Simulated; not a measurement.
**Li₃In₂ (R-3m): electronic heat capacity and spin susceptibility from the density of states**

Level of theory: DFT PBE, scalar-relativistic, plane waves, PAW.

Cutoff 420 eV; k points 9×9×9 on the computed 5-atom cell (Γ-centred); Gaussian smearing, width 0.10 eV; no spin polarisation.

Relaxed cell: R-3m, a = 4.769 Å, b = 4.769 Å, c = 14.662 Å, α = 90.00°, β = 90.00°, γ = 120.00°, 5 atoms in the primitive cell. Whether it is the stable form of this composition wasn't checked.

The density of states at the Fermi level is 1.135 states/eV in the cell of 5 atoms (1 formula unit; both spins, tetrahedra on a 14×14×14 mesh).

What Sommerfeld coefficient and Pauli susceptibility does this give?

Per formula unit N(E_F) = 1.135 states/eV. γ = (π²/3) k_B² N(E_F) N_A = 2.357 mJ/(mol K²) per state/eV, so γ = 2.7 mJ/(mol K²), a mole of formula units. χ_P = μ_B² N(E_F) N_A = 3.23×10⁻⁵ emu/mol per state/eV gives 3.7×10⁻⁵ emu/mol. This is the bare band result: a measured γ of the same phase is as a rule larger by a factor 1 + λ from phonons and spin fluctuations, the spin part of χ is larger by the Stoner factor, and a measured χ also holds orbital and core terms. N(E_F) at one energy is sensitive to the mesh where the density of states has sharp peaks.

Cost: 1 run of about 2.3 core-minutes, on Intel Xeon Platinum 8175M (Skylake/Cascade Lake) (shared hosts).